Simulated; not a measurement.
**ScCu across functionals**

```yaml
crystal:
  lattice:
    - [3.25600, 0.00000, 0.00000]
    - [0.00000, 3.25600, 0.00000]
    - [0.00000, 0.00000, 3.25600]
  atoms:
    - { symbol: Sc, position: [0.50000, 0.50000, 0.50000] }
    - { symbol: Cu, position: [0.00000, 0.00000, 0.00000] }
```

Atoms are numbered in the order listed.

The cell is COD entry 1523972, as deposited and not checked against the literature; nothing was relaxed.

One fixed cell is solved with several functionals by full-potential LAPW, scalar-relativistically. A positive pressure means that the functional wants a larger cell.

Settings: a Γ-centred 11×11×11 k mesh, Fermi–Dirac smearing of 0.05 eV, basis error target 0.5 meV/atom, no spin polarisation.

```
setting  P (GPa)  lowest level at Γ above −25 eV, from the valence-band top or, without a gap, the Fermi level (eV)
    PBE        ?                                                                                              -7.09
    LDA        ?                                                                                              -7.07
 PBEsol    -3.91                                                                                              -7.10
 r²SCAN    -1.71                                                                                              -7.52
```

Q: Fill in "P (GPa)" for the row "LDA".

A: -7.60.

Q: What belongs in the row "PBE", column "P (GPa)"?

A: 0.19.

Timing: 4 timed runs behind this (inputs of 2 atoms) needed 15 to 19 s of wall time each, on one thread of Arm Neoverse V2 (where recorded). Some hosts were shared with other jobs. The program was a development build.
